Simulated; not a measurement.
A crystal relaxed with r2SCAN has space group P-3m1 (No. 164) and a = 4.441 Å, c = 7.460 Å.

```tsv
atom	site	x	y	z
Ca	1a	0.0000	0.0000	0.0000
Xx	2d	0.3333	0.6667	0.6321
Sb	2d	0.3333	0.6667	0.2586
```

The r2SCAN gap is direct at Γ: 0.14 eV. HSE06 gives a direct gap of 0.48 eV at Γ. PBE gives no gap: the lowest nominally empty band dips 0.19 eV below the top of the last filled one (its bottom at Γ–A (0.40 of the way from Γ), the top at Γ), so the cell is a metal or semimetal at this level. Meshes: r2SCAN 6×6×4, HSE06 6×6×2, PBE 6×6×4.

Problem. Which element is Xx?
A. Cd
B. Mg
C. Zn
D. Hg

Solution. C. Xx is Zn: CaZn₂Sb₂ (started from an entry of an open crystallographic database). Ca is surrounded by 6 Sb at 3.21 Å; Zn is surrounded by 4 Sb at 2.69–2.79 Å; Sb is surrounded by 4 Zn at 2.69–2.79 Å and 3 Ca at 3.21 Å.

Calculated for a static, non-magnetic cell.

No spin-orbit coupling is included; it can move band edges with weight on the heavy atoms by tenths of an eV.

The meshes of the hybrids are coarse, so their gaps aren't converged to the digits shown.

Time and hardware: 6 timed runs behind this (inputs of 5 atoms) took 3.5 to 65 s of wall time each (median 9.3 s), on 2 threads of AMD EPYC 7R13 (Zen 3), plus one NVIDIA H100 GPU for one of the runs. The hosts were shared, and the program was a development build.
